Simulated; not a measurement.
## TaW: relaxation of cell and atoms with PBEsol

The system is TaW.

```xyz
2
Lattice="1.6141 -2.3070 0.0000 1.6141 2.3070 0.0000 0.0000 0.0000 4.5214" Properties=species:S:1:pos:R:3 pbc="T T T"
W     1.6141    0.0000    2.2607
Ta    0.0000    0.0000    0.0000
```

The cell comes from a database or a generator and needn't be the stable form of this composition.

```yaml
Program: an electronic-structure code
Task: relaxation of cell and atoms
Functional: PBEsol
Potentials_or_basis: built-in PAW
Cutoff: "420 eV (not typed: the program's choice for these potentials)"
k_mesh: 10 × 10 × 6
Occupations: fermi-dirac, width 0.05 eV
Spin: no spin polarisation
```

The relaxed volume is 16.51 Å³/atom, the relaxed cell is a = 2.792 Å, b = 2.792 Å, c = 4.499 Å, α = 90.00°, β = 90.00°, γ = 109.71° and the space group after relaxing (to 0.05 Å) is Cmmm (No. 65). The energy gained by relaxing is 5.4 meV/atom. The ionic steps are 6. The pressure after relaxing is 0.0 GPa and the band gap on the k mesh is none (metal or under the smearing width).

The path:
```csv
step,energy change (eV),largest force (eV/Å),volume (Å³)
1,0.0000,0.0000,33.67
2,-0.0109,0.0000,33.07
3,-0.0110,0.0000,33.01
4,-0.0110,0.0000,33.01
5,-0.0110,0.0000,33.02
6,-0.0108,0.0000,33.02
```

Final structure:
```
W Ta
1.0
     1.60720   -2.28306    0.00000
     1.60720    2.28306    0.00000
     0.00000    0.00000    4.49892
W Ta
1 1
Direct
  0.50000 0.50000 0.50000
  0.00000 0.00000 0.00000
```

Levels at points of the mesh, in eV from the Fermi level:
```tsv
k point	band 11	band 12	band 13	band 14	band 15	band 16	band 17	band 18
(0.00, 0.00, 0.00)	-2.35	-0.08	0.10	0.33	1.80	2.91	3.08	4.16
(0.00, 0.00, -0.50)	-1.67	-0.88	-0.67	-0.16	2.16	2.17	2.95	3.53
(0.00, -0.50, 0.00)	-2.20	-1.68	-1.20	-0.81	2.40	3.61	3.81	5.26
(0.00, -0.50, -0.50)	-2.46	-2.04	1.43	1.87	3.06	3.23	4.54	5.11
(-0.50, -0.50, 0.00)	-4.58	-2.35	1.53	3.58	4.67	5.83	6.55	6.81
(-0.50, -0.50, -0.50)	-2.68	-2.29	0.14	0.84	1.09	1.88	5.94	7.95
```

Run time: 35 s on 2 threads of AMD EPYC (Zen 3), on a shared host, peak memory 0.41 GiB.

Caveat: the plane-wave basis is chosen anew once the cell has moved, so the energies of steps on either side of that aren't comparable; the PAW data sets come from PBE, with cores solved anew for the run's functional, which leaves a small shift of forces and pressure. Spin-orbit coupling is left out, which matters for the levels of Ta, W.
